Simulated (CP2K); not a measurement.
CsBr:

```
Cs Br
1.0
     4.32562    0.00000    0.00000
     0.00000    4.32562    0.00000
     0.00000    0.00000    4.32562
Cs Br
1 1
Direct
  0.00000 0.00000 0.00000
  0.50000 0.50000 0.50000
```

The cell comes from a database or a generator and needn't be the stable form of this composition.

```yaml
Program: CP2K 2026.2
Task: relaxation of cell and atoms
Functional: revPBE
Dispersion: D3
Potentials_or_basis: POTENTIAL_UZH Cs GTH-PBE-q9, Br GTH-PBE-q7; DZVP-MOLOPT-PBE-GTH basis
Density_cutoff: 6123 eV
k_mesh: 5 × 5 × 5
Occupations: fermi-dirac, width 0.05 eV
Spin: no spin polarisation
```

At the start: pressure 2.2 GPa; volume 40.47 Å³/atom.

Question: How do energy, volume and symmetry change on relaxing?

Answer: Over 6 steps the energy falls by 32.7 meV/atom and the volume is 45.75 Å³/atom (+13.0 %); space group Pm-3m (No. 221, to 0.05 Å).

The path:
```tsv
step	energy change (eV)	largest force (eV/Å)	volume (Å³)
1	0.0000	0.0000	80.94
2	-0.0019	0.0000	81.08
3	-0.0648	0.0000	90.32
4	-0.0655	0.0000	91.36
5	-0.0655	0.0000	91.49
6	-0.0655	0.0000	91.49
```

Final structure:
```
Cs Br
1.0
     4.50606    0.00000    0.00000
     0.00000    4.50606    0.00000
     0.00000    0.00000    4.50606
Cs Br
1 1
Direct
  0.00000 0.00000 0.00000
  0.50000 0.50000 0.50000
```

Caveat: the potentials were made for another functional, which shifts forces and pressure; the basis of atomic orbitals isn't converged, which shifts pressures, moduli and gaps.

Run time: the revPBE+D3 cell relaxation behind this (2 atoms in its input) needed 24 s (wall time) on one thread of AMD EPYC 9R45 (Zen 5). The command was `OMP_NUM_THREADS=1 cp2k.psmp -i csbr_vcrelax.inp -o csbr_vcrelax.out`. The host was shared with other jobs, which can slow a run.
